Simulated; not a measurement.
**TiOs: relaxation of cell and atoms**

Computed with an electronic-structure code, DFT, r2SCAN, PAW with the program's default frozen-core files, scalar-relativistic.

Command: `dft run input.yaml --threads 1 --pin off --max-ram 2048MiB --backend cpu --events-out ev --progress --plain --runs-dir out` The run took 27 s on 1 thread of Arm Neoverse V1, on a shared host, peak memory 0.45 GiB.

```yaml
crystal:
  lattice:
    - [3.0171252148, 0.0, 0.0]
    - [0.0, 3.0171252148, 0.0]
    - [0.0, 0.0, 3.0171252148]
  atoms:
    - { symbol: Ti, position: [0.5, 0.5, 0.5] }
    - { symbol: Os, position: [0.0, 0.0, 0.0] }
kpoints:
  mp_grid: { grid: [11, 11, 11] }
scf:
  occupations: { method: fermi_dirac, width: 0.05 }
hamiltonian:
  xc: r2scan
  pseudopotentials: { kind: paw }
output:
  forces: true
  stress: true
  efg: { contact_densities: true }
relax:
  f_tol: 0.005
  max_steps: 80
  cell: {}
```

Spin–orbit coupling is left out, though it moves levels of the heavy atoms by tenths of an eV or more.

The geometry is COD entry 1537945, unchecked; take it as a test cell. The listed cell was then made from it by scaling, straining or moving an atom.

The cutoff is 500 eV; energies and pressures of the walk include the program's estimate of the Pulay term. The PAW files were made with PBE; their cores are remade for this functional.

Each frame lists the cell vectors (Å), then Cartesian positions (Å); symmetry keeps all forces zero. Free energies count from the first step, -13903.5303 eV.

The walk took 6 evaluations in all; steps that aren't listed are left out.

Step 1: E = 0.0 meV, P = 18.59 GPa

```
cell 3.0171 0.0000 0.0000 0.0000 3.0171 0.0000 0.0000 0.0000 3.0171
Ti    1.5086    1.5086    1.5086
Os    0.0000    0.0000    0.0000
```

Step 2:

```
cell 3.1407 0.0000 0.0000 0.0000 3.1407 0.0000 0.0000 0.0000 3.1407
Ti    1.5703    1.5703    1.5703
Os    0.0000    0.0000    0.0000
```

Step 3: E = -95.1 meV, P = -1.49 GPa

```
cell 3.0864 0.0000 0.0000 0.0000 3.0864 0.0000 0.0000 0.0000 3.0864
Ti    1.5432    1.5432    1.5432
Os    0.0000    0.0000    0.0000
```

Q: Give the energy, pressure of step 2.

A: E = -17.8 meV, P = -13.45 GPa
```
Ti    1.5703    1.5703    1.5703
Os    0.0000    0.0000    0.0000
```

Q: How does the relaxation end?

A: It converges, with a = 3.080 Å, b = 3.080 Å, c = 3.080 Å, α = 90.00°, β = 90.00°, γ = 90.00° (conventional cell, space group Pm-3m). The last solve (on a basis chosen afresh for the final cell, so its energy is not quite comparable) gives E = -97.2 meV, P = 0.02 GPa:
```
cell 3.0804 0.0000 0.0000 0.0000 3.0804 0.0000 0.0000 0.0000 3.0804
Ti    1.5402    1.5402    1.5402
Os    0.0000    0.0000    0.0000
```
